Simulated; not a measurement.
Method: DFT r2SCAN, scalar-relativistic, plane waves, PAW. All cells share a 500 eV cutoff and Γ-centred k meshes spaced at most 0.3 Å⁻¹ (0.19 for metals, 2π included).

These are static lattice energies at zero pressure. Larger cells and other orderings weren't all tried, so the list isn't exhaustive. For metals, differences of a few meV/atom aren't resolved. Spin–orbit coupling is left out. No run is spin-polarised.

5 distinct structures were compared, and only named types are asked about.

Problem. Which is lower for TaRu, the caesium chloride or the CuAu (L1_0) structure, and by how much?

Solution. The CuAu (L1_0) structure, by 39 meV/atom. It takes 15.7 Å³/atom against 15.7.

Problem. Which is lower for TaRu, the rock salt or the caesium chloride structure, and by how much?

Solution. The caesium chloride structure, by 649 meV/atom. It takes 15.7 Å³/atom against 17.3.

Problem. Which is lower for TaRu, the tungsten carbide or the caesium chloride structure, and by how much?

Solution. The caesium chloride structure, by 418 meV/atom. It takes 15.7 Å³/atom against 18.1.

Cost: 11 of the runs behind this (r2SCAN cell relaxation) needed 24 s to 9 min of wall time each (median 70 s), on one thread of various Arm Neoverse and Intel Xeon processors. The hosts were shared with other jobs. The program was a development build.
